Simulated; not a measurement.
**Cu: the effect of functional**

The system is Cu.

```
CELL_PARAMETERS angstrom
-1.46178 1.46178 1.39419
1.46178 -1.46178 1.39419
1.46178 1.46178 -1.39419
ATOMIC_POSITIONS crystal
Cu 0.00000 0.00000 0.00000
```

This isn't the form of Cu at room conditions, which is fcc.

The cell isn't the ideal one: volume scaled by 1.04.

Alike in all runs:

| Property | Result |
| --- | --- |
| Program | unnamed code |
| Task | single point |
| Potentials or basis | all-electron LAPW, scalar-relativistic |
| Cutoff | 312 eV (chosen from the basis error) |
| Basis error allowed | 0.001 eV/atom |
| k mesh | 13 × 13 × 13 |
| Occupations | fermi-dirac, width 0.05 eV |
| Spin | no spin polarisation |

```tsv
functional	pressure (GPa)
LDA	-12.9
PBEsol	-7.0
r2SCAN	?
```

Question: What does the run with functional r2SCAN give?

Answer: Pressure -5.5 GPa.

Wall-clock times: LDA single point, 12 s; PBEsol single point, 12 s; r2SCAN single point, 14 s. They ran on one thread of Arm Neoverse V1. This isn't a like-for-like benchmark. The hosts were shared, and the program was a development build.
